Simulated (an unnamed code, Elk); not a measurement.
**Deep levels in Ga2Cu**

```xyz
3
Lattice="2.8300 0.0000 0.0000 0.0000 2.8300 0.0000 0.0000 0.0000 5.8390" Properties=species:S:1:pos:R:3 pbc="T T T"
Ga    1.4150    1.4150    1.7225
Ga    1.4150    1.4150    4.1165
Cu    0.0000    0.0000    0.0000
```

Atom numbers follow the list: Ga1, Ga2, Cu3.

The cell is COD entry 1524302, as deposited and not checked against the literature; nothing was relaxed.

All numbers below come from DFT, PBE, all-electron APW+lo, Dirac cores, scalar-relativistic bands (Elk 11.2.3 with local patches).

Settings: a Γ-centred 10×10×5 k mesh, Fermi–Dirac smearing of 0.0816 eV, R·Kmax = 8 on the mean sphere radius, lmax = 10, no spin polarisation; the unnamed code's LAPW agrees with Elk's plain run of this crystal in finding no gap (where the two part, Elk's levels and gaps are left out).

Levels are Kohn–Sham eigenvalues in eV below the Fermi level. Cores are solved by the Dirac equation on point nuclei, without Breit or QED terms; the bands are scalar-relativistic. These are initial-state values: measured binding energies are usually larger (except deep s levels of the heaviest atoms), while splittings and shifts carry over better.

Cu3 (sphere radius 2.08 bohr, 27.51 e inside): 1s 8847.7, 2s 1061.11, 2p1/2 929.36, 2p3/2 908.87, 3s 113.27

List the core levels of Ga1.

1s 10222.7, 2s 1257.55, 2p1/2 1112.69, 2p3/2 1085.04, 3s 143.80, 3p1/2 96.99, 3p3/2 93.37.

What are the spin–orbit splittings of the core shells of Ga1?

2p 27.7 eV, 3p 3.6 eV.

Wall time of the runs with 3 atoms in the input: unnamed code, 2 min on one thread of Arm Neoverse V2. The times give a sense of scale. Some hosts were shared, so the times are rough. The unnamed code was a development build.
